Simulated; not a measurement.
**Zr in place of Hf: HfW2 and ZrW2**

These are results of DFT PBE, scalar-relativistic, plane waves, PAW, not measurements. All cells share a 420 eV cutoff and Γ-centred k meshes spaced at most about 0.3 Å⁻¹ (about 0.25 or finer for metals, 2π included). No spin polarisation.

The zero of energy is the elements' standard structures at the same level; no fitted shifts are applied.

HfW2 in the cubic Laves (C15) type (Fd-3m (No. 227); COD) has a = 7.619 Å, 18.43 Å³/atom, shortest distance 2.69 Å (W–W), formation energy -0.16 eV/atom, no gap on its mesh:

```cif
data_structure
_symmetry_space_group_name_H-M 'Fd-3m:1'
_symmetry_Int_Tables_number 227
_cell_length_a 7.6188
_cell_length_b 7.6188
_cell_length_c 7.6188
_cell_angle_alpha 90.000
_cell_angle_beta 90.000
_cell_angle_gamma 90.000
_cell_volume 442.24
loop_
_atom_site_label
_atom_site_type_symbol
_atom_site_symmetry_multiplicity
_atom_site_Wyckoff_symbol
_atom_site_fract_x
_atom_site_fract_y
_atom_site_fract_z
_atom_site_occupancy
Hf1 Hf 8 b 0.00000 0.00000 0.50000 1
W1 W 16 c 0.12500 0.12500 0.12500 1
```

Q: Predict cell, gap and energy of ZrW2 in the same type.

A: ZrW2 (COD) has a = 7.654 Å, 18.68 Å³/atom, shortest distance 2.71 Å (W–W), formation energy -0.14 eV/atom, no gap on its mesh. The volume per atom changes by +1.4 % and the formation energy by +0.02 eV/atom (from unrounded values). The covalent radius goes from 1.75 Å (Hf) to 1.75 Å (Zr), a change of +0.00 Å, and the nearest contact of that site goes from 3.16 Å (Hf–W) to 3.17 Å (Zr–W); the electronegativity goes from 1.30 to 1.33.

```yaml
crystal:
  lattice:
    - [0.00000, 3.82704, 3.82704]
    - [3.82704, 0.00000, 3.82704]
    - [3.82704, 3.82704, 0.00000]
  atoms:
    - { symbol: Zr, position: [0.50000, 0.50000, 0.50000] }
    - { symbol: Zr, position: [0.75000, 0.75000, 0.75000] }
    - { symbol: W, position: [0.12500, 0.12500, 0.12500] }
    - { symbol: W, position: [0.62500, 0.12500, 0.12500] }
    - { symbol: W, position: [0.12500, 0.12500, 0.62500] }
    - { symbol: W, position: [0.12500, 0.62500, 0.12500] }
```

Spin–orbit coupling, which can matter for Hf and W, is left out. A negative formation energy doesn't yet make a cell stable against other compositions.
